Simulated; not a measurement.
SiRu:

```
Ru Si
1.0
     2.91612    0.00000    0.00000
     0.00000    2.91612    0.00000
     0.00000    0.00000    2.91612
Ru Si
1 1
Direct
  0.00000 0.00000 0.00000
  0.50000 0.50000 0.50000
```

The cell comes from a database or a generator and needn't be the stable form of this composition.

```yaml
Program: an electronic-structure code
Task: relaxation of cell and atoms
Functional: PBE
Potentials_or_basis: all-electron LAPW, scalar-relativistic
Basis_error_allowed: 0.001 eV/atom
k_mesh: 7 × 7 × 7
Occupations: fermi-dirac, width 0.05 eV
Spin: no spin polarisation
```

At the start: volume 12.40 Å³/atom.

Task: How do energy, volume and symmetry change on relaxing?

Result: Over 4 steps the energy falls by 6.5 meV/atom and the volume is 12.72 Å³/atom (+2.6 %); space group Pm-3m (No. 221, to 0.05 Å).

Step by step:
```tsv
step	energy change (eV)	largest force (eV/Å)	volume (Å³)
1	0.0000	0.0000	24.80
2	-0.0127	0.0000	25.52
3	-0.0130	0.0000	25.43
4	-0.0130	0.0000	25.43
```

Final structure:
```
Ru Si
1.0
     2.94076    0.00000    0.00000
     0.00000    2.94076    0.00000
     0.00000    0.00000    2.94076
Ru Si
1 1
Cartesian
  0.0000 0.0000 0.0000
  1.4704 1.4704 1.4704
```

Caveat: the k mesh is thin for a metal, which can move the energy by tens of meV per atom.

Run time: the PBE cell relaxation behind this (2 atoms in its input) took 8.9 s of wall time on one thread of Arm Neoverse V2, with a peak memory of 0.26 GiB. Command: `dft run input.yaml --threads 1 --pin off --max-ram 3072MiB --backend cpu --events-out ev --progress --plain --runs-dir out`. The host was shared, and the program was a development build.
